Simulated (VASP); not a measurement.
# RbCl (Pm-3m) in VASP: a series of runs

One crystal, RbCl, is run at these levels: PBE, LDA; tasks: single point, relaxation of cell and atoms.

Program: VASP 6.6.1. These are calculated values, not measurements. Logs are shortened: lines on timing, memory, paths and dates and some standing lists are left out, and cuts for length are marked.

### 1 The crystal as given

It takes space group Pm-3m (No. 221, cubic). Conventional cell: a = 4.000 Å, b = 4.000 Å, c = 4.000 Å, α = 90.00°, β = 90.00°, γ = 90.00°. Rb (site symmetry m-3m) has 8 Cl at 3.46 Å as nearest neighbours. Cl (site symmetry m-3m) is surrounded by 8 Rb at 3.46 Å.

Measurements of this composition are mostly on another form, of space group No. 225.

### 2 Single point, PBE

Input file INCAR:

```
SYSTEM = RbCl
PREC = Accurate
ENCUT = 520
EDIFF = 1E-6
ISMEAR = -1
SIGMA = 0.02
LREAL = .FALSE.
LASPH = .TRUE.
NELM = 100
ALGO = Fast
ISIF = 2
LWAVE = .FALSE.
LCHARG = .FALSE.
GGA = PE
NBANDS = 15
```

Input file KPOINTS:

```
Automatic mesh
0
G
  6 6 6
  0 0 0
```

Input file POSCAR:

```
RbCl
1.0
    4.0004253954      0.0000000000      0.0000000000
    0.0000000000      4.0004253954      0.0000000000
    0.0000000000      0.0000000000      4.0004253954
Rb Cl
1 1
Direct
    0.0000000000      0.0000000000      0.0000000000
    0.5000000000      0.5000000000      0.5000000000
```

Potentials or basis: VASP PAW PBE potentials, release 64 (Rb_sv, Cl).

Run with:

```console
cat potpaw_PBE.64/Rb_sv/POTCAR potpaw_PBE.64/Cl/POTCAR > POTCAR
mpirun -np 1 vasp_std > vasp.out
```

OUTCAR:

```text
SYSTEM = RbCl
   PREC = Accurate
   ENCUT = 520
   EDIFF = 1E-6
   ISMEAR = -1
   LREAL = .FALSE.
   LASPH = .TRUE.
   NELM = 100
   ISIF = 2
   GGA = PE

 ion  position               nearest neighbor table
   1  0.000  0.000  0.000-   2 3.46   2 3.46   2 3.46   2 3.46   2 3.46   2 3.46   2 3.46   2 3.46

   2  0.500  0.500  0.500-   1 3.46   1 3.46   1 3.46   1 3.46   1 3.46   1 3.46   1 3.46   1 3.46

  LATTYP: Found a simple cubic cell.
 ALAT       =     4.0004253954

  Lattice vectors:

 A1 = (   4.0004253954,   0.0000000000,   0.0000000000)
 A2 = (   0.0000000000,   4.0004253954,   0.0000000000)
 A3 = (   0.0000000000,   0.0000000000,   4.0004253954)

Analysis of symmetry for initial positions (statically):
=====================================================================
 Subroutine PRICEL returns:
 Original cell was already a primitive cell.

 Routine SETGRP: Setting up the symmetry group for a
 simple cubic supercell.

 Subroutine GETGRP returns: Found 48 space group operations
 (whereof 48 operations were pure point group operations)
 out of a pool of 48 trial point group operations.

The static configuration has the point symmetry O_h .

Analysis of symmetry for dynamics (positions and initial velocities):
=====================================================================
 Subroutine PRICEL returns:
 Original cell was already a primitive cell.

 Routine SETGRP: Setting up the symmetry group for a
 simple cubic supercell.

 Subroutine GETGRP returns: Found 48 space group operations
 (whereof 48 operations were pure point group operations)
 out of a pool of 48 trial point group operations.

The dynamic configuration has the point symmetry O_h .

 Subroutine INISYM returns: Found 48 space group operations
 (whereof 48 operations are pure point group operations),
 and found     1 'primitive' translations

----------------------------------------------------------------------------------------

                                     Primitive cell

  volume of cell :      64.0204

  direct lattice vectors                    reciprocal lattice vectors
     4.000425395  0.000000000  0.000000000     0.249973416  0.000000000  0.000000000
     0.000000000  4.000425395  0.000000000     0.000000000  0.249973416  0.000000000
     0.000000000  0.000000000  4.000425395     0.000000000  0.000000000  0.249973416

  length of vectors
     4.000425395  4.000425395  4.000425395     0.249973416  0.249973416  0.249973416

  position of ions in fractional coordinates (direct lattice)
     0.000000000  0.000000000  0.000000000
     0.500000000  0.500000000  0.500000000

  ion indices of the primitive-cell ions
   primitive index   ion index
                 1           1
                 2           2

----------------------------------------------------------------------------------------

 KPOINTS: Automatic mesh

Automatic generation of k-mesh.
 Grid dimensions read from file:
 generate k-points for:    6    6    6

 Generating k-lattice:

  Cartesian coordinates                     Fractional coordinates (reciprocal lattice)
     0.041662236  0.000000000  0.000000000     0.166666667  0.000000000  0.000000000
     0.000000000  0.041662236  0.000000000     0.000000000  0.166666667  0.000000000
     0.000000000  0.000000000  0.041662236     0.000000000  0.000000000  0.166666667

  Length of vectors
     0.041662236  0.041662236  0.041662236

  Shift w.r.t. Gamma in fractional coordinates (k-lattice)
     0.000000000  0.000000000  0.000000000

 Subroutine IBZKPT returns following result:
 ===========================================

 Found     20 irreducible k-points:

 Following reciprocal coordinates:
            Coordinates               Weight
  0.000000  0.000000  0.000000      1.000000
  0.166667  0.000000  0.000000      6.000000
  0.333333  0.000000  0.000000      6.000000
  0.500000  0.000000  0.000000      3.000000
  0.166667  0.166667  0.000000     12.000000
  0.333333  0.166667  0.000000     24.000000
[... 12 lines left out ...]
  0.500000  0.500000  0.333333      6.000000
  0.500000  0.500000  0.500000      1.000000
   k-points           NKPTS =     20   k-points in BZ     NKDIM =     20   number of bands    NBANDS=     15
   number of dos      NEDOS =    301   number of ions     NIONS =      2
   total plane-waves  NPLWV =  27000
   dimension x,y,z NGX =    30 NGY =   30 NGZ =   30
   dimension x,y,z NGXF=    60 NGYF=   60 NGZF=   60
   ions per type =               1   1
   NGX,Y,Z   is equivalent  to a cutoff of  12.47, 12.47, 12.47 a.u.
   NGXF,Y,Z  is equivalent  to a cutoff of  24.93, 24.93, 24.93 a.u.
 SYSTEM =  RbCl
   PREC   = accura    normal or accurate (medium, high low for compatibility)
   ISTART =      0    job   : 0-new  1-cont  2-samecut
   ICHARG =      2    charge: 1-file 2-atom 10-const
   ISPIN  =      1    spin polarized calculation?
   LNONCOLLINEAR =      F non collinear calculations
   LSORBIT =      F    spin-orbit coupling
   LASPH  =      T    aspherical Exc in radial PAW
   ENCUT  =  520.0 eV  38.22 Ry    6.18 a.u.   7.44  7.44  7.44*2*pi/ulx,y,z
   NELM   =    100;   NELMIN=  2; NELMDL= -5     # of ELM steps
   EDIFF  = 0.1E-05   stopping-criterion for ELM
   LREAL  =      F    real-space projection
   EDIFFG = 0.1E-04   stopping-criterion for IOM
   NSW    =      0    number of steps for IOM
   IBRION =     -1    ionic relax: 0-MD 1-quasi-New 2-CG
   NFREE  =      0    steps in history (QN), initial steepest desc. (CG)
   ISIF   =      2    stress and relaxation
   ISYM   =      2    0-nonsym 1-usesym 2-fastsym
   POTIM  = 0.5000    time-step for ionic-motion
   TEBEG  =    0.0;   TEEND  =   0.0 temperature during run
   PSTRESS=    0.0 pullay stress
   NELECT =      16.0000    total number of electrons
   NUPDOWN=      -1.0000    fix difference up-down
   EMIN   =  10.00;   EMAX   =-10.00  energy-range for DOS
   EFERMI =   0.00;   METHOD = LEGACY
   ISMEAR =    -1;   SIGMA  =   0.02  broadening in eV -4-tet -1-fermi 0-gaus
   EFERMI_NEDOS =   21; number of points for ismear=-14 and -15
   IALGO  =     68    algorithm
   IMIX   =      4    mixing-type and parameters
     AMIX     =   0.40;   BMIX     =  1.00
     AMIX_MAG =   1.60;   BMIX_MAG =  1.00
  volume/ion in A,a.u.               =      32.01       216.02
  Fermi-wavevector in a.u.,A,eV,Ry     =   1.031198  1.948681 14.468013  1.063369
  Thomas-Fermi vector in A             =   2.165334
   LORBIT       =      0    0 simple, 1 ext, 2 COOP (PROOUT), +10 PAW based schemes
   GGA     = PE    functional components
   LHFCALC =     F    Hartree Fock is set to
   AEXX    =    0.0000 exact exchange contribution
   IVDW    =     0    specifies the selected vdW correction
   LEPSILON=     F    determine dielectric tensor
   LRPA    =     F    only Hartree local field effects (RPA)
 non-spin polarized calculation
 RMM-DIIS sequential band-by-band and
  energy-cutoff  :      520.00
  volume of cell :       64.02
 maximum number of plane-waves:      1750
 NGX is ok and might be reduce to    30
   NGX = 15   NGY = 15   NGZ = 15

 number of electron      15.9999998 magnetization

 Free energy of the ion-electron system (eV)
  ---------------------------------------------------
  ext. energy  EPLUGINS =         0.00000000
  ---------------------------------------------------
  free energy    TOTEN  =        -6.55329116 eV

  energy without entropy =       -6.55329116  energy(sigma->0) =       -6.55329116

 E-fermi :  -0.5103     XC(G=0):  -7.9457

 val. band max:       -0.9677421388   @ k =   0.5000   0.5000   0.0000
 cond. band min:       3.7898487493   @ k =   0.0000   0.0000   0.0000
 fundamental gap:      4.7575908882
 Fermi energy:        -0.5102627915

 k-point     1 :       0.0000    0.0000    0.0000
  band No.  band energies     occupation
      1     -25.6097      2.00000
      2     -13.2902      2.00000
      3      -9.5424      2.00000
      4      -9.5424      2.00000
      5      -9.5424      2.00000
      6      -1.0649      2.00000
      7      -1.0649      2.00000
      8      -1.0649      2.00000
      9       3.7898      0.00000
     10       5.3039      0.00000
     11       5.3039      0.00000
     12       9.8498      0.00000
     13       9.8498      0.00000
     14       9.8498      0.00000
     15      12.7619      0.00000

 k-point     2 :       0.1667    0.0000    0.0000
  band No.  band energies     occupation
      1     -25.6025      2.00000
      2     -13.2923      2.00000
      3      -9.5974      2.00000
      4      -9.5281      2.00000
      5      -9.5281      2.00000
      6      -1.4623      2.00000
      7      -1.0855      2.00000
      8      -1.0855      2.00000
      9       4.4073      0.00000
     10       5.5158      0.00000
     11       5.8521      0.00000
     12       9.6825      0.00000
     13       9.6825      0.00000
     14      10.0119      0.00000
     15      11.5220      0.00000

 k-point     3 :       0.3333    0.0000    0.0000
  band No.  band energies     occupation
      1     -25.5880      2.00000
      2     -13.2993      2.00000
      3      -9.6964      2.00000
      4      -9.4992      2.00000
      5      -9.4992      2.00000
      6      -2.1041      2.00000
      7      -1.1283      2.00000
      8      -1.1283      2.00000
      9       5.7565      0.00000
     10       6.0900      0.00000
     11       6.9314      0.00000
     12       9.5016      0.00000
     13       9.5016      0.00000
     14       9.7656      0.00000
     15      10.4146      0.00000

 k-point     4 :       0.5000    0.0000    0.0000
  band No.  band energies     occupation
      1     -25.5807      2.00000
      2     -13.3042      2.00000
      3      -9.7404      2.00000
      4      -9.4846      2.00000
      5      -9.4846      2.00000
      6      -2.3783      2.00000
      7      -1.1506      2.00000
      8      -1.1506      2.00000
      9       6.5626      0.00000
     10       6.8879      0.00000
     11       7.0983      0.00000
     12       8.8637      0.00000
     13       9.4968      0.00000
     14       9.4968      0.00000
     15      11.2979      0.00000
[... 235 lines left out ...]
 k-point    18 :       0.5000    0.3333    0.3333
  band No.  band energies     occupation
      1     -25.5416      2.00000
      2     -13.0762      2.00000
      3      -9.8570      2.00000
      4      -9.7694      2.00000
      5      -9.7431      2.00000
      6      -1.9754      2.00000
      7      -1.8708      2.00000
      8      -1.6994      2.00000
      9       7.1012      0.00000
     10       7.3999      0.00000
     11       7.8094      0.00000
     12       8.4098      0.00000
     13       8.8168      0.00000
     14       9.0306      0.00000
     15      12.4091      0.00000

 k-point    19 :       0.5000    0.5000    0.3333
  band No.  band energies     occupation
      1     -25.5352      2.00000
      2     -13.0445      2.00000
      3      -9.8515      2.00000
      4      -9.8515      2.00000
      5      -9.7339      2.00000
      6      -2.0009      2.00000
      7      -2.0009      2.00000
      8      -1.8388      2.00000
      9       7.3090      0.00000
     10       7.8461      0.00000
     11       8.0106      0.00000
     12       8.0106      0.00000
     13       9.3041      0.00000
     14       9.3041      0.00000
     15      12.1074      0.00000

 k-point    20 :       0.5000    0.5000    0.5000
  band No.  band energies     occupation
      1     -25.5288      2.00000
      2     -13.0192      2.00000
      3      -9.8256      2.00000
      4      -9.8256      2.00000
      5      -9.8256      2.00000
      6      -2.0791      2.00000
      7      -2.0791      2.00000
      8      -2.0791      2.00000
      9       8.5028      0.00000
     10       8.5028      0.00000
     11       8.5028      0.00000
     12       8.5371      0.00000
     13       8.5371      0.00000
     14       8.5371      0.00000
     15      12.1041      0.00000

------------------------ aborting loop because EDIFF is reached ----------------------------------------

  FORCE on cell =-STRESS in cart. coord.  units (eV):
  Direction    XX          YY          ZZ          XY          YZ          ZX
  --------------------------------------------------------------------------------------
  -------------------------------------------------------------------------------------
  Total        0.0087732      0.0087732      0.0087732      0.0000000     -0.0000000     -0.0000000
  in kB        0.2195579      0.2195579      0.2195579      0.0000000     -0.0000000     -0.0000000
  external PRESSURE =       0.2195579 kB  Pullay stress =       0.0000000 kB

 VOLUME and BASIS-vectors are now :
 -----------------------------------------------------------------------------
  energy-cutoff  :      520.00
  volume of cell :       64.02
      direct lattice vectors                 reciprocal lattice vectors
     4.000425395  0.000000000  0.000000000     0.249973416  0.000000000  0.000000000
     0.000000000  4.000425395  0.000000000     0.000000000  0.249973416  0.000000000
     0.000000000  0.000000000  4.000425395     0.000000000  0.000000000  0.249973416

 POSITION                                       TOTAL-FORCE (eV/Angst)
 -----------------------------------------------------------------------------------
      0.00000      0.00000      0.00000         0.000000      0.000000      0.000000
      2.00021      2.00021      2.00021         0.000000      0.000000      0.000000
 -----------------------------------------------------------------------------------
    total drift:                                0.000000      0.000000     -0.000000

  FREE ENERGIE OF THE ION-ELECTRON SYSTEM (eV)
  ---------------------------------------------------
  free  energy   TOTEN  =        -6.5532911573 eV

  energy  without entropy=       -6.5532911573  energy(sigma->0) =       -6.55329116
```

Wall time 13 s (1 thread of Intel Xeon Platinum 8488C (Sapphire Rapids), shared host); peak memory 0.16 GiB.

Results:

```yaml
Free_energy: -6.5533 eV
Pressure: 0.0 GPa
Band_gap_on_the_k_mesh: 4.76 eV, indirect (least direct gap 4.85 eV)
```

A k mesh can miss the band edges.

### 3 Relaxation of cell and atoms, PBE

This run uses another cell than the first one, of 26.16 Å³/atom, 0.817 times its volume.

Input file INCAR:

```
SYSTEM = RbCl
PREC     = Accurate       ! precision mode
ENCUT    = 600            ! plane-wave cutoff, eV
EDIFF    = 1E-6           ! SCF threshold, eV
ISMEAR   = -1             ! smearing method
SIGMA    = 0.02           ! smearing width, eV
LREAL    = .FALSE.        ! projectors in reciprocal space
LASPH    = .TRUE.         ! aspherical terms in the spheres
NELM     = 100            ! most SCF steps
ALGO     = Normal         ! electronic algorithm
ISIF     = 3              ! what is computed and relaxed
LWAVE    = .FALSE.        ! write WAVECAR
LCHARG   = .FALSE.        ! write CHGCAR
GGA      = PE             ! functional
IBRION   = 2              ! ionic algorithm
NSW      = 80             ! ionic steps
EDIFFG   = -0.005         ! ionic threshold
```

KPOINTS is that of step 2.

Input file POSCAR:

```
RbCl
1.0
    3.7400000000      0.0000000000      0.0000000000
    0.0000000000      3.7400000000      0.0000000000
    0.0000000000      0.0000000000      3.7400000000
Rb Cl
1 1
Direct
    0.0000000000      0.0000000000      0.0000000000
    0.5000000000      0.5000000000      0.5000000000
```

Potentials or basis: VASP PAW PBE potentials, release 64 (Rb_sv, Cl).

Run with:

```console
cat potpaw_PBE.64/Rb_sv/POTCAR potpaw_PBE.64/Cl/POTCAR > POTCAR
mpirun -np 1 vasp_std > vasp.out
```

It took 31 s on 1 thread of Intel Xeon Platinum 8488C (Sapphire Rapids), shared host; peak memory 0.17 GiB.

It converged, with:

| Property | Result |
| --- | --- |
| Free energy | -6.5523 eV |
| Relaxed volume | 32.01 Å³/atom |
| Relaxed cell | a = 4.000 Å, b = 4.000 Å, c = 4.000 Å, α = 90.00°, β = 90.00°, γ = 90.00° |
| Space group after relaxing (to 0.05 Å) | Pm-3m (No. 221) |
| Energy gained by relaxing | 84.8 meV/atom |
| Ionic steps | 5 |
| Pressure after relaxing | 0.0 GPa |
| Band gap on the k mesh | 4.76 eV, indirect (least direct gap 4.86 eV) |

The path:
| step | energy change (eV) | largest force (eV/Å) | pressure (GPa) | volume (Å³) |
| --- | --- | --- | --- | --- |
| 1 | 0.0000 | 0.0000 | 5.62 | 52.31 |
| 2 | -0.1500 | 0.0000 | 1.48 | 59.57 |
| 3 | -0.1609 | 0.0000 | -0.77 | 67.54 |
| 4 | -0.1694 | 0.0000 | -0.12 | 64.50 |
| 5 | -0.1695 | 0.0000 | 0.02 | 64.02 |

Final structure:
```yaml
crystal:
  lattice:
    - [4.00035, 0.00000, 0.00000]
    - [0.00000, 4.00035, 0.00000]
    - [0.00000, 0.00000, 4.00035]
  atoms:
    - { symbol: Rb, position: [0.00000, 0.00000, 0.00000] }
    - { symbol: Cl, position: [0.50000, 0.50000, 0.50000] }
```

Levels at points of the mesh, in eV from the valence-band top:
```
           k point  band 6  band 7  band 8  band 9  band 10  band 11
(0.00, 0.00, 0.00)   -0.10   -0.10   -0.10    4.76     6.27     6.27
(0.50, 0.00, 0.00)   -1.41   -0.18   -0.18    7.53     7.86     8.07
(0.50, 0.50, 0.00)   -0.80   -0.80    0.00    6.15     6.87     8.81
(0.50, 0.50, 0.50)   -1.11   -1.11   -1.11    9.47     9.47     9.47
```

Caveat: the volume moved by over 15 % at a fixed basis, so the end points are rough; the volume moved by +22 % from the deposited cell, more than functionals usually miss.

(Part 1 of 2 ends here.)
